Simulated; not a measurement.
A (101) slab of TaAs (I4_1md (No. 109)), 16 planes, outer planes Ta (top) and As (bottom), with 16 atoms (Ta8As8) in a surface cell of A = 20.708 Å², as cut from the bulk:

```
CELL_PARAMETERS angstrom
3.42870 0.00000 0.00000
-1.71435 6.03955 0.00000
0.00000 0.00000 27.05926
ATOMIC_POSITIONS crystal
As 0.69449 0.38897 0.27717
As 0.96463 0.92926 0.30754
Ta 0.31014 0.62028 0.32796
Ta 0.58028 0.16057 0.35833
As 0.77506 0.55012 0.39867
As 0.04520 0.09041 0.42904
Ta 0.39071 0.78143 0.44946
Ta 0.66086 0.32172 0.47983
As 0.85563 0.71127 0.52017
As 0.12578 0.25155 0.55054
Ta 0.47129 0.94258 0.57096
Ta 0.74143 0.48286 0.60133
As 0.93621 0.87241 0.64167
As 0.20635 0.41270 0.67204
Ta 0.55186 0.10372 0.69246
Ta 0.82200 0.64401 0.72283
```

Method: DFT PBEsol, scalar-relativistic, plane waves, PAW. Cutoff 420 eV; k points 11×6×1 on the computed 16-atom cell (Γ-centred); Gaussian smearing, width 0.10 eV; no spin polarisation. A dipole correction removes the field between periodic images along c.

Against the same 16 atoms in the bulk, the slab as cut lies 7.315 eV higher and the relaxed slab 6.695 eV higher.

(1) Work out the surface energy before and after relaxation.

(2) What is the ideal work of this cut, per area?

## Answers

(1) The slab has two faces, so γ = (E_slab − N·E_bulk)/(2A), the mean of both. As cut: 7.315/(2 × 20.708) = 0.1766 eV/Å², and 1 eV/Å² = 16.02 J/m², so γ = 2.83 J/m². Relaxed: 6.695/(2 × 20.708) = 0.1617 eV/Å² = 2.59 J/m². Relaxation recovers 8 % of the cost of cutting.

(2) Griffith's ideal work is 2γ: 5.66 J/m² if the new faces stay rigid, 5.18 J/m² if they relax. Other cuts parallel to this plane can cost less. One thickness was run, 16 planes, so γ can still shift with it.

Wall times, where recorded: PBEsol single point (2 runs, 4 to 16 atoms), 10 to 86 s each; PBEsol relaxation (16 atoms), 8.9 min. They ran on 2 threads of AMD EPYC 9R45 (Zen 5). Launch command: `dft run input.yaml --threads 2 --pin off --max-ram 5120MiB --backend cpu --events-out ev --progress --plain --runs-dir out`. Each time covers all that its run computed. The hosts were shared with other jobs. The program was a development build.
